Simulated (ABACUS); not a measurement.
# AgI: single point with PBE

Crystal: AgI.

```xyz
2
Lattice="4.5771 0.0000 0.0000 2.2886 3.9639 0.0000 2.2886 1.3213 3.7372" Properties=species:S:1:pos:R:3 pbc="T T T"
I     6.8657    3.9639    2.8029
Ag    0.0000    0.0000    0.0000
```

Measurements of this composition are mostly on another form, of space group No. 229.

```json
{
  "Program": "ABACUS 3.10.1",
  "Task": "single point",
  "Functional": "PBE",
  "Potentials or basis": "SPMS ONCV 1.0 PBE",
  "Cutoff": "1361 eV",
  "Density cutoff": "5442 eV",
  "Basis": "DZP LCAO (the cutoffs set its grid)",
  "k mesh": "6 × 6 × 6",
  "Occupations": "fermi-dirac, width 0.05 eV",
  "Spin": "no spin polarisation",
  "Orbital files": "I I_confined-atom_8au_2s2p1d.orb, Ag Ag_confined-atom_7au_3s2p2d1f.orb",
  "Radial cutoff of the potentials (pseudo_rcut)": "10 bohr",
  "SCF threshold on the density": "1e-07",
  "Max SCF steps": "100",
  "Eigensolver": "genelpa",
  "Mixing": "broyden",
  "Mixing share": "0.7",
  "Symmetry key": "1",
  "Bands": "23"
}
```

* Pressure: 3.3 GPa
* Band gap on the k mesh: 1.49 eV, direct
* Mulliken charges: I -0.22; Ag +0.22 e

Levels at points of the mesh, in eV from the valence-band top:
```csv
k point,band 11,band 12,band 13,band 14,band 15,band 16
"(0.00, 0.00, 0.00)",0.00,0.00,0.00,1.49,5.91,5.91
"(0.50, 0.50, 0.50)",-2.89,-0.73,-0.73,2.83,6.50,6.50
"(0.50, 0.50, 0.00)",-2.60,-1.80,-1.80,3.87,4.36,8.78
```

Run time: 4.5 s on 4 MPI ranks on Intel(R) Xeon(R) Platinum 8488C (Sapphire Rapids), on a shared host, peak memory 0.48 GiB a rank.

Caveat: the atomic orbitals were generated for these runs and aren't a published set; Mulliken charges move with the basis; spin-orbit coupling is left out, which moves the levels of the heavy elements; the basis of atomic orbitals isn't converged, which shifts pressures, moduli and gaps. A hybrid or GW would open this gap; PBE tends to underestimate it.
